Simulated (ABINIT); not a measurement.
TlBr:

```
Tl Br
1.0
     3.98000    0.00000    0.00000
     0.00000    3.98000    0.00000
     0.00000    0.00000    3.98000
Tl Br
1 1
Direct
  0.00000 0.00000 0.00000
  0.50000 0.50000 0.50000
```

Base run:

* Program: ABINIT 10.8.3 (patched build)
* Functional: PBE
* Potentials or basis: PseudoDojo NC SR PBE v0.4.1 standard
* Cutoff: 735 eV
* k mesh: 5 × 5 × 5
* Occupations: fermi-dirac, width 0.05 eV
* Spin: no spin polarisation

Its results: band gap on the k mesh 2.62 eV, indirect (least direct gap 2.65 eV).

Task: The run is repeated on the same cell with these changes: potentials or basis from PseudoDojo NC SR PBE v0.4.1 standard to JTH PAW PBE v2.0; cutoff from 735 eV to 517 eV; spin from no spin polarisation to spin-orbit coupling, no magnetisation. What comes out?

Result: Band gap on the k mesh 2.26 eV, indirect (least direct gap 2.47 eV).

Spin-orbit coupling splits the band edges, which narrows the gap.

Caveats: an odd mesh through Γ misses points on the zone boundary, where band edges often lie; spin-orbit coupling is left out, which as a rule narrows the gap of such compounds by several tenths of an eV (some runs).

Wall times with 2 atoms in the input: PBE single point, 26 s; PBE single point with spin-orbit coupling, 36 s. They ran on one thread of Intel Xeon at 2.7 GHz. Launch command: `abinit run.abi > log 2>&1`. This isn't a like-for-like benchmark. The hosts were shared with other jobs.
